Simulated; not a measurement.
**Cu3Ge under changes of volume**

One of the cells (13.328 Å³/atom); the others are scaled copies at fixed shape and fractional positions:

```xyz
4
Lattice="2.7284 0.0000 0.0000 -1.3642 2.3628 0.0000 0.0000 0.0000 8.2695" Properties=species:S:1:pos:R:3 pbc="T T T"
Ge    0.0000    0.0000    0.0000
Cu    1.3642    0.7876    2.1310
Cu    1.3642    0.7876    6.1385
Cu    0.0000    0.0000    4.1347
```

The cell comes from a database or a generator and needn't be the stable form of this composition.

```yaml
Program: an electronic-structure code
Functional: LDA
Potentials_or_basis: built-in PAW
Cutoff: "420 eV (not typed: the program's choice for these potentials)"
k_mesh: 11 × 11 × 4
Occupations: fermi-dirac, width 0.05 eV
Spin: no spin polarisation
```

```csv
volume (Å³/atom),energy over the lowest point (meV/atom),pressure (GPa),largest force (eV/Å)
12.528,0.00,-2.9,0.051
12.795,7.04,-5.6,0.075
13.061,?,?,?
13.328,33.35,-10.1,0.116
13.594,51.64,-11.9,0.133
13.861,72.81,-13.5,0.149
14.127,96.50,-14.9,0.163
```

Problem. What does the run at 13.061 Å³/atom give?

Solution. Energy over the lowest point 18.33 meV/atom; pressure -8.0 GPa; largest force 0.096 eV/Å.

Worked out: A Birch-Murnaghan fit of order 3 (a polynomial in V^(-2/3)) to the other rows has its minimum at 12.28 Å³/atom, just outside them, with B0 = V·E''(V) = 151 GPa and B' = 4.9 at fixed shape and positions, which overstates the stiffness. It gives 18.31 meV/atom at 13.061 Å³/atom, against the run's 18.33, and -dE/dV = -8.0 GPa, against -8.0.

Energies are extrapolated to zero smearing.

Caveats: the PAW data sets come from PBE, with cores solved anew for the run's functional, which leaves a small shift of forces and pressure.

Cost: 7 timed runs behind this (LDA single point; inputs of 4 atoms) needed 2.4 to 3.1 s of wall time each (median 2.8 s), on 2 threads of Intel Xeon 6975P-C (Granite Rapids). Launch command: `dft run input.yaml --threads 2 --pin off --max-ram 5632MiB --backend cpu --events-out ev --progress --plain --runs-dir out`. The hosts were shared, so the times are rough. The program was a development build.
